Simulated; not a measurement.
# SrTaNO2: normal modes, part 3 of 3

This session takes SrTaNO2 and sets out to relax the cell and compute the harmonic modes.

DFT PBEsol, scalar-relativistic, plane waves, PAW.

## 4. The same system, input altered

Contents of input.yaml:

```yaml
crystal:
  lattice:
    - [-2.7927659478, 2.7927659478, 4.0963486033]
    - [2.7927659478, -2.7927659478, 4.0963486033]
    - [2.7927659478, 2.7927659478, -4.0963486033]
  atoms:
    - { symbol: Sr, position: [0.75, 0.25, 0.5] }
    - { symbol: Sr, position: [0.25, 0.75, 0.5] }
    - { symbol: Ta, position: [0.5, 0.5, 0.0] }
    - { symbol: Ta, position: [0.0, 0.0, 0.0] }
    - { symbol: "N", position: [0.75, 0.75, 0.0] }
    - { symbol: "N", position: [0.25, 0.25, 0.0] }
    - { symbol: O, position: [0.8018952534, 0.3018952534, 0.1037905069] }
    - { symbol: O, position: [0.3018952534, 0.1981047466, 0.5] }
    - { symbol: O, position: [0.1981047466, 0.6981047466, 0.8962094931] }
    - { symbol: O, position: [0.6981047466, 0.8018952534, 0.5] }
basis:
  ecutwfc: 420
kpoints:
  mp_grid: { grid: [8, 8, 8] }
hamiltonian:
  xc: pbesol
scf:
  occupations: { method: gaussian, width: 0.02 }
  max_iter: 80
output:
  forces: true
  eigenvalues: true
  stress: true
magnetization:
  spin_polarized: true
  initial_magnetization: 15
```

The run is started by

```sh
$ dft run input.yaml --threads 2 --pin off --max-ram 5120MiB --backend cpu --events-out ev --progress --plain --runs-dir out
```

The log of the run (excerpt; [...] marks lines left out):

```text
Warning: RAYON_NUM_THREADS=2 ignored (pool sized by the plan → 2); use --threads N
[...]
Pseudopotentials: kind: paw
Pseudopotential: Sr, paw, valence charge 10, recommended cutoff 420 eV (normal), Sr.paw
Pseudopotential: Ta, paw, valence charge 13, recommended cutoff 420 eV (normal), Ta.paw
Pseudopotential: N, paw, valence charge 5, recommended cutoff 420 eV (normal), N.paw
Pseudopotential: O, paw, valence charge 6, recommended cutoff 420 eV (normal), O.paw
Functional definition: PBEsol
[...]
Crystal: 10 atoms, lattice volume = 127.799 Å³
[...]
WARN: the starting moments were not kept: the SCF closed with an absolute magnetisation of 7.2e-6 μB, where they sum to 15 μB in size (10 sites). That is at most 0.1 of that sum. Measured as dr2_m measures the in/out step, that magnetisation stands 5.1e-12 eV from none, at or under the [...]
  atom   2  Sr    -0.00000000    -0.00000000     0.00000000
  atom   3  Ta     0.00000000     0.00000000     0.00000000
  atom   4  Ta     0.00000000    -0.00000000     0.00000000
  atom   5  N      0.00000000     0.00000000     0.00000000
  atom   6  N      0.00000000     0.00000000     0.00000000
  atom   7  O      0.00014395     0.00014395     0.00000000
  atom   8  O     -0.00014395     0.00014395     0.00000000
[...]
--- Stress (GPa, compression-positive) ---
       -0.005248      -0.000000      -0.000000
       -0.000000      -0.005248       0.000000
        0.000000       0.000000      -0.003534
  P = ⅓ Tr σ = -0.0047 GPa (-0.047 kbar)
--- Band table (eV; the first three rows and the last of 118) ---
[...]
```

Run time: 33 s. Hardware: 2 threads of Arm Neoverse V2, shared host; peak memory 0.84 GiB.

## 5. Checking the result

The program finished normally, with warnings (seeded moment not kept). Its log warns: «the starting moments were not kept: the SCF closed with an absolute magnetisation of 7.2e-6 μB, where they sum to 15 μB in size (10 sites) ...»

In the input, magnetization.spin_polarized is true; magnetization.initial_magnetization is 15. The risk: unrealistic starting moment. The run ends with a total moment of 0.00 μB. Here it did no harm, as the sound run's energy shows (within 1 meV an atom).

The way back: delete magnetization.spin_polarized and magnetization.initial_magnetization (the default then holds).

```csv
run,ending,energy change,pressure (GPa),gap (eV),force (eV/Å),cycles,time
step 3,converged,0,0.0,0.82,0.00,-,89 s
altered,converged,0.0 meV/atom,0.0,0.82,0.00,11,33 s
```

With the changed spin polarisation the energy stays within 0.5 meV/atom: no moment survives, so both runs end on the same non-magnetic state.

## 6. Zero of the scan

Contents of input.yaml:

```yaml
crystal:
  lattice:
    - [-2.7927659478, 2.7927659478, 4.0963486033]
    - [2.7927659478, -2.7927659478, 4.0963486033]
    - [2.7927659478, 2.7927659478, -4.0963486033]
  atoms:
    - { symbol: Sr, position: [0.75, 0.25, 0.5] }
    - { symbol: Sr, position: [0.25, 0.75, 0.5] }
    - { symbol: Ta, position: [0.5, 0.5, 0.0] }
    - { symbol: Ta, position: [0.0, 0.0, 0.0] }
    - { symbol: "N", position: [0.75, 0.75, 0.0] }
    - { symbol: "N", position: [0.25, 0.25, 0.0] }
    - { symbol: O, position: [0.8018952534, 0.3018952534, 0.1037905069] }
    - { symbol: O, position: [0.3018952534, 0.1981047466, 0.5] }
    - { symbol: O, position: [0.1981047466, 0.6981047466, 0.8962094931] }
    - { symbol: O, position: [0.6981047466, 0.8018952534, 0.5] }
basis:
  ecutwfc: 420
kpoints:
  mp_grid: { grid: [8, 8, 8] }
hamiltonian:
  xc: pbesol
scf:
  occupations: { method: gaussian, width: 0.05 }
output:
  forces: true
  stress: true
  eigenvalues: true
  write_density: true
  write_potential: true
  elf: true
  volumetric_format: npy
```

The run is started by

```sh
$ dft run input.yaml --threads 2 --pin off --max-ram 5120MiB --backend cpu --events-out ev --progress --plain --runs-dir out
```

The log of the run:

```text
Warning: RAYON_NUM_THREADS=2 ignored (pool sized by the plan → 2); use --threads N
Engine: dft, aarch64-unknown-linux-gnu
Pseudopotentials: kind: paw
Pseudopotential: Sr, paw, valence charge 10, recommended cutoff 420 eV (normal), Sr.paw
Pseudopotential: Ta, paw, valence charge 13, recommended cutoff 420 eV (normal), Ta.paw
Pseudopotential: N, paw, valence charge 5, recommended cutoff 420 eV (normal), N.paw
Pseudopotential: O, paw, valence charge 6, recommended cutoff 420 eV (normal), O.paw
Functional definition: PBEsol
  exchange = pbesol_x
  correlation = pbesol_c
Crystal: 10 atoms, lattice volume = 127.799 Å³
Basis set: ecut = 420 eV, 2509 PW (Γ), exchange–correlation on 80×80×80 points (8 copies of the dense FFT grid, shifted against one another)
Bands: 50, of which v1, the nominal top of the filled ones, is band 40 counted from 1 (39 counted from 0)
Symmetry: 16 space group operations
Space group: I4/mcm (ITA 140), of the structure as read, at distance tolerance 5.0e-5 Å
k-points: 59 of 512
Non-local potential: Sr, projectors of the file, l = 0: 3, l = 1: 2, l = 2: 2
Non-local potential: Ta, projectors of the file, l = 0: 3, l = 1: 2, l = 2: 2, l = 3: 1
Non-local potential: N, projectors of the file, l = 0: 2, l = 1: 2, l = 2: 1
Non-local potential: O, projectors of the file, l = 0: 2, l = 1: 2, l = 2: 1
PAW form: soft (Blöchl's): semilocal exchange-correlation on the pseudo side does not see the compensation charge
PAW frozen core: Sr, regenerated for the run's functional, and the local potential with it (the file was generated under x = pbe(κ = 0.804, μ = 0.2195149727645171), c = pbe(β = 0.06672455060314922))
PAW frozen core: Ta, regenerated for the run's functional, and the local potential with it (the file was generated under x = pbe(κ = 0.804, μ = 0.2195149727645171), c = pbe(β = 0.06672455060314922))
PAW frozen core: N, regenerated for the run's functional, and the local potential with it (the file was generated under x = pbe(κ = 0.804, μ = 0.2195149727645171), c = pbe(β = 0.06672455060314922))
PAW frozen core: O, regenerated for the run's functional, and the local potential with it (the file was generated under x = pbe(κ = 0.804, μ = 0.2195149727645171), c = pbe(β = 0.06672455060314922))
PAW one-centre angular grid: Sr, 110 points (default); XC on 64 Gauss nodes
PAW one-centre angular grid: Ta, 590 points (default); XC on 64 Gauss nodes
PAW one-centre angular grid: N, 110 points (default); XC on 64 Gauss nodes
PAW one-centre angular grid: O, 110 points (default); XC on 64 Gauss nodes
Initial density: superposition of atomic densities (neutral atoms: chi_scale 0, normalization atom), corrected by the library's trained network
Initial wavefunctions: pseudopotential atomic-orbital guess
Functional: x = pbesol(κ = 0.804, μ = 0.12345679012345678), c = pbesol(β = 0.046)
SCF iter   1: F=—  HF=-29612.168149 eV  |F-HF|=—  |Δ(HF+E_count)|=         —  Δρ=1.48e-2  dr2=2.36e-1  ethr=1.77e-3  ⟨swp⟩=9.5  Hψ=15515  notcnv=0  defer=37
preconditioner: auto → Resta (q_TF=auto, 2.523 Å⁻¹)  ε∞=4.9  [insulator: Δε(μ)=0.745 eV  Ē_g=12.845 eV  σ=0.050 eV  W_gap=1.00  n_scr=26 (ndim 8)  ℏωp=25.4 eV  f_vac=0.000  D(μ)=0.00/eV (n_scr^D=0)  ε∞_Penn≈4.9]
SCF iter   2: F=—  HF=-29612.113873 eV  |F-HF|=—  |Δ(HF+E_count)|=   5.43e-2  Δρ=3.85e-3  dr2=1.80e-2  ethr=2.95e-4  ⟨swp⟩=2.8  Hψ=5501  notcnv=0  defer=282
SCF iter   3: F=—  HF=-29612.110404 eV  |F-HF|=—  |Δ(HF+E_count)|=   3.47e-3  Δρ=1.64e-3  dr2=3.97e-3  ethr=2.25e-5  ⟨swp⟩=2.0  Hψ=3739  notcnv=0  defer=282
SCF iter   4: F=—  HF=-29612.109539 eV  |F-HF|=—  |Δ(HF+E_count)|=   8.65e-4  Δρ=3.05e-4  dr2=1.18e-4  ethr=4.96e-6  ⟨swp⟩=2.0  Hψ=3828  notcnv=0  defer=282
SCF iter   5: F=—  HF=-29612.109561 eV  |F-HF|=—  |Δ(HF+E_count)|=   2.15e-5  Δρ=2.38e-4  dr2=7.20e-5  ethr=1.47e-7  ⟨swp⟩=2.0  Hψ=3873  notcnv=0  defer=282
SCF iter   6: F=—  HF=-29612.109553 eV  |F-HF|=—  |Δ(HF+E_count)|=   7.52e-6  Δρ=3.76e-5  dr2=2.09e-6  ethr=9.00e-8  ⟨swp⟩=2.0  Hψ=3906  notcnv=0  defer=282
SCF iter   7: F=—  HF=-29612.109554 eV  |F-HF|=—  |Δ(HF+E_count)|=   4.00e-7  Δρ=1.27e-5  dr2=1.66e-7  ethr=2.61e-9  ⟨swp⟩=2.0  Hψ=4422  notcnv=0  defer=282
SCF iter   8: F=-29612.109554 eV  HF=-29612.109554 eV  |F-HF|=2.84e-9  |Δ(HF+E_count)|=   7.87e-8  Δρ=2.37e-6  dr2=7.43e-9  ethr=1.25e-10  ⟨swp⟩=17.8  Hψ=24237  notcnv=0
SCF 1 converged in 8 iterations: F = -29612.109554 eV  dr2 = 7.43e-9
SCF converged after 8 iterations
Free energy (F): -29612.109554 eV
Harris-Foulkes:  -29612.109554 eV  (|F-HF|=2.84e-9)
Internal energy: -29612.109554 eV  (E = F + TS)
E sigma→0 (E₀):  -29612.109554 eV
Fermi energy:    12.507677 eV
--- Per-component energies (eV) ---
  E_band       = -378.960520
  E_kinetic    = 2183.450484
  E_local      = -4167.557870  (includes V_loc(G=0)·N_el)
  E_nonlocal   = 724.543600
  E_hartree    = 1317.967888
  E_xc         = -1190.923000
  E_vxc        = -1260.879582  (∫ρ·V_xc dr)
  E_paw        = -22688.170002  (= ΣΔE_a)
  E_vpaw       = -494.461930  (= ΣTr[D̂ρ^β])
  E_aug_tail   = 0.010271  (compensation charges beyond the density's cutoff)
  E_ewald      = -5792.324261
  E_core_change = 0.893337  (= ΣΔE_core)
  E_smearing   = -0.000000  (= −TS)
  E_closure    = -0.000000  (closes the sum)
  Σ components = -29612.109554   (vs F -29612.109554, Δ=0.00e0)
--- Forces (eV/Å), atoms counted from 1 ---
  atom   1  Sr    -0.00000000     0.00000000     0.00000000
  atom   2  Sr     0.00000000     0.00000000     0.00000000
  atom   3  Ta     0.00000000     0.00000000    -0.00000000
  atom   4  Ta     0.00000000    -0.00000000     0.00000000
  atom   5  N     -0.00000000    -0.00000000     0.00000000
  atom   6  N      0.00000000     0.00000000     0.00000000
  atom   7  O      0.00013550     0.00013550     0.00000000
  atom   8  O     -0.00013550     0.00013550     0.00000000
  atom   9  O     -0.00013550    -0.00013550     0.00000000
  atom  10  O      0.00013550    -0.00013550     0.00000000
  max |Σ_I F_I| component: 6.07e-18 eV/Å
--- Stress (GPa, compression-positive) ---
       -0.005338       0.000000       0.000000
        0.000000      -0.005338       0.000000
        0.000000       0.000000      -0.003667
  P = ⅓ Tr σ = -0.0048 GPa (-0.048 kbar)
--- Band table (eV; the first three rows and the last of 59) ---
  k-point 0: bands = ["-56.3027", "-56.3012", "-23.0810", "-23.0810", "-22.9874", "-22.9874", "-22.6583", "-22.6306", "-21.4720", "-21.4190", "-7.0877", "-6.7850", "-5.7372", "-5.7372", "-3.8014", "-3.8014", "-3.6590", "-3.5160", "-3.4161", "-3.4161", "-1.0557", "0.3532", "5.0561", "5.1904", "6.0812", "7.0060", "7.0060", "7.2924", "7.9172", "7.9172", "8.3022", "8.8317", "9.2088", "9.3998", "9.3998", "11.2934", "11.2934", "11.6457", "11.6457", "12.0956", "12.9198", "13.0774", "13.0774", "15.5944", "16.1288", "16.3902", "17.2518", "17.2518", "17.4150", "17.4150"]
  k-point 1: bands = ["-56.3026", "-56.3013", "-23.0819", "-23.0666", "-23.0038", "-22.9868", "-22.6590", "-22.6300", "-21.4672", "-21.4215", "-7.0289", "-6.7186", "-5.9097", "-5.7858", "-3.8273", "-3.7517", "-3.6538", "-3.4724", "-3.4503", "-3.4188", "-0.9622", "0.4188", "5.0968", "5.5637", "6.1935", "6.8810", "7.1238", "7.2808", "7.4520", "7.9126", "8.2264", "8.6472", "9.0104", "9.1594", "9.2751", "11.1062", "11.3462", "11.3495", "11.5224", "12.0276", "13.0351", "13.3450", "13.4279", "15.6946", "16.3303", "16.8408", "17.2613", "17.2749", "17.3367", "17.3825"]
  k-point 2: bands = ["-56.3023", "-56.3015", "-23.0839", "-23.0429", "-23.0313", "-22.9853", "-22.6608", "-22.6284", "-21.4558", "-21.4275", "-6.9750", "-6.4713", "-6.2980", "-5.8735", "-3.8873", "-3.6429", "-3.6265", "-3.5904", "-3.4198", "-3.3008", "-0.7529", "0.5763", "5.0548", "6.3317", "6.5764", "6.6138", "6.6449", "7.2579", "7.4755", "7.8978", "8.0265", "8.3232", "8.3845", "8.7188", "9.1252", "10.5428", "10.7914", "11.2941", "11.4012", "11.9354", "12.9993", "14.1846", "14.2193", "15.4838", "16.9731", "17.0044", "17.1546", "17.3831", "17.6946", "18.1450"]
  k-point 58: bands = ["-56.3025", "-56.3014", "-23.0843", "-23.0843", "-22.9847", "-22.9847", "-22.6783", "-22.6220", "-21.4399", "-21.4344", "-7.4945", "-6.5314", "-5.9343", "-5.9343", "-3.5628", "-3.5016", "-3.5016", "-3.3524", "-3.3524", "-3.0900", "-1.0673", "0.1967", "5.1019", "5.1945", "5.2918", "7.1979", "7.1979", "7.2210", "7.6834", "7.6834", "8.0860", "8.5556", "9.3825", "9.3825", "9.5537", "9.6280", "9.6280", "11.1546", "11.1546", "11.5272", "13.1023", "15.3313", "15.3313", "15.5639", "16.8459", "16.8459", "17.0862", "18.0286", "18.1085", "18.2098"]
```

Wall time 15 s (2 threads of Arm Neoverse V2, shared host); peak memory 0.58 GiB.

Axes a, b and c in the maps are those of this run's conventional cell (a, b, c = 5.586, 5.586, 8.193 Å).

Density in a lattice plane of the grid's cell (edges 5.59 and 8.19 Å, at 0.000 of the third edge), which holds Sr and Ta and N.

Ten even steps from ' ' (0.06 e/Å³) to '@' (4.50 e/Å³):
```
@@%%--                      --%%
--::                          ::
::..          ::::::          ..
**==..      ::++++++::      ..==
%%**::      ==++::++--      ::**
**==..      ::++++++::      ..==
::..          ::::::          ..
--::                          ::
@@%%--                      --%%
**@@++                      ++@@
@@%%--                      --%%
--::                          ::
::..          ::::::          ..
**==..      ::++++++::      ..==
%%**::      --++::++==      ::**
**==..      ::++++++::      ..==
::..          ::::::          ..
--::                          ::
@@%%--                      --%%
**@@++                      ++@@
```
Columns run along the first of these edges and rows up along the second, over one cell in 16 and 20 even steps from the bottom left corner. Atoms in the plane (fractional): Sr at (0.50, 0.75), Sr at (0.50, 0.25), Ta at (0.00, 0.50), Ta at (0.00, 0.00), N at (0.00, 0.75), N at (0.00, 0.25).

ELF in the same plane.

Values, 12 rows by 8 columns:
```
0.62 0.26 0.13 0.07 0.08 0.07 0.13 0.26
0.82 0.69 0.07 0.69 0.86 0.69 0.07 0.69
0.06 0.79 0.09 0.85 0.00 0.85 0.09 0.79
0.82 0.69 0.07 0.69 0.85 0.68 0.07 0.69
0.62 0.26 0.13 0.07 0.08 0.07 0.13 0.26
0.00 0.65 0.23 0.29 0.03 0.29 0.23 0.65
0.62 0.26 0.13 0.07 0.08 0.07 0.13 0.26
0.82 0.69 0.07 0.68 0.85 0.69 0.07 0.69
0.06 0.79 0.09 0.85 0.00 0.85 0.09 0.79
0.82 0.69 0.07 0.69 0.86 0.69 0.07 0.69
0.62 0.26 0.13 0.07 0.08 0.07 0.13 0.26
0.00 0.65 0.23 0.29 0.03 0.29 0.23 0.65
```
Columns run along the first of these edges and rows up along the second, over one cell in 8 and 12 even steps from the bottom left corner. Atoms in the plane (fractional): Sr at (0.50, 0.75), Sr at (0.50, 0.25), Ta at (0.00, 0.50), Ta at (0.00, 0.00), N at (0.00, 0.75), N at (0.00, 0.25).

Both are smooth fields of the valence electrons: close to the nuclei they are not physical.

Maxima of ELF outside the ion cores: 0.84 in the shell around N, 0.7 Å from N; 0.83 in the shell around O, 0.6 Å from O.

The reference gives a free energy of -29612.1096 eV, pressure 0.00 GPa, largest force 0.000 eV/Å and gap on the mesh 0.82 eV.

## 7. Changed: xc revpbe, lower_state_search standard

Changes to input.yaml since step 6:

```diff
@@ -21,12 +21,9 @@
 hamiltonian:
-  xc: pbesol
+  xc: revpbe
 scf:
   occupations: { method: gaussian, width: 0.05 }
+  lower_state_search: standard
 output:
   forces: true
+  eigenvalues: true
   stress: true
-  eigenvalues: true
-  write_density: true
-  write_potential: true
-  elf: true
-  volumetric_format: npy
```

The run is started by

```sh
$ dft run input.yaml --threads 2 --pin off --max-ram 5120MiB --backend cpu --events-out ev --progress --plain --runs-dir out
```

The log of the run (excerpt; [...] marks lines left out):

```text
Warning: RAYON_NUM_THREADS=2 ignored (pool sized by the plan → 2); use --threads N
[...]
Pseudopotentials: kind: paw
Pseudopotential: Sr, paw, valence charge 10, recommended cutoff 420 eV (normal), Sr.paw
Pseudopotential: Ta, paw, valence charge 13, recommended cutoff 420 eV (normal), Ta.paw
Pseudopotential: N, paw, valence charge 5, recommended cutoff 420 eV (normal), N.paw
Pseudopotential: O, paw, valence charge 6, recommended cutoff 420 eV (normal), O.paw
[...]
  atom   5  N     -0.00000000    -0.00000000     0.00000000
  atom   6  N      0.00000000     0.00000000     0.00000000
  atom   7  O      0.02767072     0.02767072     0.00000000
  atom   8  O     -0.02767072     0.02767072     0.00000000
[...]
--- Stress (GPa, compression-positive) ---
        9.437652       0.000000       0.000000
        0.000000       9.437652       0.000000
        0.000000      -0.000000       8.886676
  P = ⅓ Tr σ = 9.2540 GPa (92.540 kbar)
--- Band table (eV; the first three rows and the last of 59) ---
[...]
```

Run time: 11 s. Hardware: 2 threads of Arm Neoverse V2, shared host; peak memory 0.59 GiB.

```csv
run,ending,energy change,pressure (GPa),gap (eV),force (eV/Å),cycles,time
step 6,converged,-,0.0,0.82,0.00,8,15 s
variant,converged,not comparable,9.3,0.95,0.04,8,11 s
```

Total energies don't compare across a change of functional; the pressure goes from 0.0 to 9.3 GPa, the gap on the mesh goes from 0.82 to 0.95 eV and the largest force goes from 0.00 to 0.04 eV/Å. The search for lower states changed too.

## 8. Zone-centre phonons by finite displacements

Changes to input.yaml since step 6:

```diff
@@ -12,5 +12,5 @@
     - { symbol: "N", position: [0.25, 0.25, 0.0] }
-    - { symbol: O, position: [0.8018952534, 0.3018952534, 0.1037905069] }
+    - { symbol: O, position: [0.8018952534, 0.3018952534, 0.1037905068] }
     - { symbol: O, position: [0.3018952534, 0.1981047466, 0.5] }
-    - { symbol: O, position: [0.1981047466, 0.6981047466, 0.8962094931] }
+    - { symbol: O, position: [0.1981047466, 0.6981047466, 0.8962094932] }
     - { symbol: O, position: [0.6981047466, 0.8018952534, 0.5] }
@@ -25,8 +25,8 @@
 output:
-  forces: true
-  stress: true
   eigenvalues: true
-  write_density: true
-  write_potential: true
-  elf: true
-  volumetric_format: npy
+phonons:
+  method: fd
+  supercell: [1, 1, 1]
+  amplitude: 0.02
+  eigenvectors: true
+  dielectric: false
```

The run is started by

```sh
$ dft run input.yaml --threads 2 --pin off --max-ram 5120MiB --backend cpu --events-out ev --progress --plain --runs-dir out
```

The log of the run (excerpt; [...] marks lines left out):

```text
Warning: RAYON_NUM_THREADS=2 ignored (pool sized by the plan → 2); use --threads N
[...]
Pseudopotentials: kind: paw
Pseudopotential: Sr, paw, valence charge 10, recommended cutoff 420 eV (normal), Sr.paw
Pseudopotential: Ta, paw, valence charge 13, recommended cutoff 420 eV (normal), Ta.paw
Pseudopotential: N, paw, valence charge 5, recommended cutoff 420 eV (normal), N.paw
Pseudopotential: O, paw, valence charge 6, recommended cutoff 420 eV (normal), O.paw
[...]
  Γ frequencies (cm⁻¹): -205.36 -83.25 -83.25 0.00 0.00 0.00 131.91 131.91 137.10 137.10 157.77 164.90 164.90 181.59 208.97 208.97 242.61 244.30 267.97 267.97 321.60 414.55 462.60 462.60 544.76 557.17 557.17 567.09 588.50 900.65
  density of states and harmonic sums: on the 14×14×16 q-mesh, interpolated from the force constants of a 1×1×1 supercell (no non-analytic term)
  largest difference from the sums on the solved wave vectors: F 8.14e-1 eV, S 1.30e-3 and C_V 4.85e-4 eV/K
[...]
```

It took 5.5 min on 2 threads of Arm Neoverse V2, shared host; peak memory 0.98 GiB.

The modes, lowest first (cm⁻¹, without the LO–TO term): 1: 205i, 2: 83i, 3: 83i, 4: 0, 5: 0, 6: 0, 7: 132, 8: 132, 9: 137, 10: 137, 11: 158, 12: 165, 13: 165, 14: 182, 15: 209, 16: 209, 17: 243, 18: 244, 19: 268, 20: 268, 21: 322, 22: 415, 23: 463, 24: 463, 25: 545, 26: 557, 27: 557, 28: 567, 29: 588, 30: 901. Three modes near zero are the rigid translations.

## 9. What came out

This closing draws on all 3 parts. Changes of volume or cell count from the first structure of part 1.

| quantity | value |
| --- | --- |
| relaxed cell (conventional) | a = 5.586 Å, b = 5.586 Å, c = 8.193 Å, α = 90.00°, β = 90.00°, γ = 90.00° |
| space group (0.01 Å) | I4/mcm (No. 140) |
| volume | 12.78 Å³/atom |
| formation energy (elements from runs with the same settings, not shown) | -2.46 eV/atom |
| modes | 30 from 205i to 901 cm⁻¹ |
| step 4, run with spin_polarized true, initial_magnetization 15 (against step 3) | converged, 11 SCF cycles |
| step 7, run with xc revpbe, lower_state_search standard (against step 6) | converged; the pressure goes from 0.0 to 9.3 GPa; the gap on the mesh goes from 0.82 to 0.95 eV |

**Reading.** Relaxation lowered the volume by 3.9 %. 3 modes are unstable at this geometry, the strongest at 205i cm⁻¹. These runs have no spin-orbit coupling; with Ta it would split and shift bands.

The gaps are Kohn-Sham values of a semilocal functional, not quasiparticle or optical gaps. Such gaps usually fall short of the measured ones.
